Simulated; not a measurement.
Free-standing chains of the atoms of CsCl, named by their start (strip: triangular double chain, ladder: square double chain); atoms and period are relaxed, and energies count from relaxed bulk CsCl (Fm-3m, not its usual structure, 44.27 Å³/atom, gap on the mesh 4.84 eV).

The calculation used an electronic-structure code, DFT PBE, scalar-relativistic, plane waves, PAW.

Cutoff 420 eV; k points 1×1×19 on the computed 2-atom cell (Γ-centred); Gaussian smearing, width 0.05 eV; collinear spin from starting moments 0.5 0.5 μB.

Start (strip chain):

```
CELL_PARAMETERS angstrom
11.90000 0.00000 0.00000
0.00000 9.30000 0.00000
0.00000 0.00000 3.37492
ATOMIC_POSITIONS crystal
Cs 0.37960 0.50000 0.00000
Cl 0.62040 0.50000 0.50000
```

**Question.** Give the relaxed structure and its energy.

**Answer.** The free energy falls by 868 meV/atom. It ends far from its start (an atom moved by over half a bond, or the period changed much).

- excess energy (eV per host atom): 0.406
- period (Å): 6.357
- gap on the mesh (eV): 3.94
- size of the moment (μB per cell): 0.00

Relaxed structure:
```
Cs Cl
1.0
    11.90000    0.00000    0.00000
     0.00000    9.30000    0.00000
     0.00000    0.00000    6.35674
Cs Cl
1 1
Direct
  0.49222 0.50000 0.00000
  0.50778 0.50000 0.50000
```

Spin-orbit coupling is left out, which matters for the bands of heavy elements. An odd mesh misses points on the zone edge, so a gap read on it can be too wide.

Each run keeps its start's symmetry and one magnetic start, so lower states can exist.

It took 4 min on 2 threads of Arm Neoverse V2 (shared host), peak memory 0.8 GiB.